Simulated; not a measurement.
# Debugging a calculation of AlCu₃

The input below was meant for crystalline AlCu₃, with PBE, plane waves and PAW.

```yaml
crystal:
  lattice:
    - [4.1725144, 0.0, 0.0]
    - [0.0, 5.10701746, 0.0]
    - [0.0, 0.0, 4.51171531]
  atoms:
    - { symbol: Al, position: [0.0, 0.0, 0.66111] }
    - { symbol: Al, position: [0.5, 0.5, 0.33889] }
    - { symbol: Cu, position: [0.0, 0.5, 0.66267495] }
    - { symbol: Cu, position: [0.5, 0.0, 0.33732505] }
    - { symbol: Cu, position: [0.0, 0.25094031, 0.16006468] }
    - { symbol: Cu, position: [0.0, 0.74905969, 0.16006468] }
    - { symbol: Cu, position: [0.5, 0.24905969, 0.83993532] }
    - { symbol: Cu, position: [0.5, 0.75094031, 0.83993532] }
basis:
  ecutwfc: 420
kpoints:
  mp_grid: { grid: [8, 8, 8] }
hamiltonian:
  xc: pbe
scf:
  occupations: { method: fixed }
output:
  forces: true
  stress: true
  eigenvalues: true
```

Command:

```bash
dft run input.yaml --threads 2 --pin off --max-ram 5120MiB --backend cpu --events-out ev --progress --plain --runs-dir out
```

From the log (HF is the Harris–Foulkes energy, dr2 the density residual in eV):

```text
Pseudopotential: Al, paw, valence charge 3, recommended cutoff 420 eV (normal)
Pseudopotential: Cu, paw, valence charge 19, recommended cutoff 420 eV (normal)
Crystal: 8 atoms, lattice volume = 96.141 Å³
Basis set: ecut = 420 eV, 1875 PW (Γ), exchange–correlation on 60×72×64 points (8 copies of the dense FFT grid, shifted against one another)
Bands: 72, of which v1, the nominal top of the filled ones, is band 60 counted from 1 (59 counted from 0)
Symmetry: 8 space group operations
Space group: Pmmn (ITA 59), of the structure as read, at distance tolerance 4.6e-5 Å
k-points: 125 of 512
Initial density: superposition of atomic densities, corrected by the library's trained network
SCF iter   1: HF=-40826.394707 eV  Δρ=4.05e-3  dr2=1.10e-2
SCF iter   2: HF=-40826.393131 eV  Δρ=2.21e-3  dr2=3.81e-3
SCF iter   3: HF=-40826.392926 eV  Δρ=2.81e-3  dr2=5.06e-3
SCF iter   4: HF=-40826.392018 eV  Δρ=9.70e-4  dr2=6.56e-4
   ...
SCF iter   7: HF=-40826.392095 eV  Δρ=2.44e-5  dr2=3.37e-7
SCF iter   8: HF=-40826.392095 eV  Δρ=1.95e-5  dr2=2.18e-7
SCF iter   9: F=-40826.392095 eV  HF=-40826.392095 eV  Δρ=2.31e-6  dr2=3.90e-9
SCF 1 converged in 9 iterations: F = -40826.392095 eV  dr2 = 3.90e-9
SCF converged after 9 iterations
Free energy (F): -40826.392095 eV
E sigma→0 (E₀):  -40826.392095 eV
Fermi energy:    17.667848 eV
--- Forces (eV/Å), atoms counted from 1 ---
  atom   1  Al     0.00000000     0.00000000    -0.02489147
  atom   2  Al    -0.00000000     0.00000000     0.02489147
  atom   3  Cu     0.00000000     0.00000000    -0.18891247
  atom   4  Cu    -0.00000000     0.00000000     0.18891247
  atom   5  Cu    -0.00000000     0.05441572    -0.11508934
  atom   6  Cu     0.00000000    -0.05441572    -0.11508934
  atom   7  Cu     0.00000000    -0.05441572     0.11508934
  atom   8  Cu    -0.00000000     0.05441572     0.11508934
--- Stress (GPa, compression-positive) ---
        8.437953       0.000000       0.000000
        0.000000       4.298450      -0.000000
        0.000000      -0.000000       8.492287
  P = ⅓ Tr σ = 7.0762 GPa (70.762 kbar)
```

Problem. The run converged, but its numbers aren't those of the intended crystal and state. Why?

Solution. The fault is fixed occupations on a metal. Bands cross the Fermi level, so no fixed count of filled bands holds at every k-point. The cure is a smearing.

Mended input, as a difference:

```diff
 scf:
-  occupations: { method: fixed }
+  occupations: { method: gaussian, width: 0.1 }
```

Result of the mended run: a pressure of 5.79 GPa, a largest force of 0.060 eV/Å, no gap. The faulty run's energy lay 141 meV per atom higher. The faulty run also carried warnings: band overlap at count; metallic iterate.

The mended run took 44 s on 2 threads of AMD EPYC (Zen 3), with other jobs on the host, peak memory 0.83 GiB.